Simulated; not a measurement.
(Ta,Hf) mixing in the structure of Ta

The calculation used DFT r2SCAN, scalar-relativistic, plane waves, PAW. Run with 500 eV cutoff, 14×14×14 k-mesh, Gaussian smearing of 0.10 eV, no spin polarisation.

The relaxed crystal:

```
CELL_PARAMETERS angstrom
0.00000 0.00000 -3.30466
-3.30466 0.00000 0.00000
1.65233 4.95700 1.65233
ATOMIC_POSITIONS crystal
Ta 0.66667 0.66667 0.33333
Ta 0.00000 0.00000 0.00000
Ta 0.33333 0.33333 0.66667
```

Hf takes some of the 3 Ta sites (atoms counted from 1 in the order above); cell and atoms are relaxed within the symmetry of each ordered start. The mixing energy is per mixed site over the two end members in this structure and cell, which needn't be the stable phases, so a gain doesn't show that the mixture is stable. These are small ordered cells, not random alloys.

Spin–orbit coupling is left out, which can shift energies with elements as heavy as these.

```tsv
x(Hf)	sites with Hf	ΔH_mix (meV/site)	V (Å³/atom)	excess V (%)	space group
0.000	none	0.0	18.04	0.00	Im-3m (229)
0.333	1	28.0	19.46	0.27	I4/mmm (139)
0.667	2 3	48.8	20.74	-0.14	I4/mmm (139)
1.000	all	0.0	22.14	0.00	Im-3m (229)
```

Cost: 4 runs of about 23 core-minutes in all, on Intel Xeon Platinum 8259CL (Skylake/Cascade Lake) (shared hosts).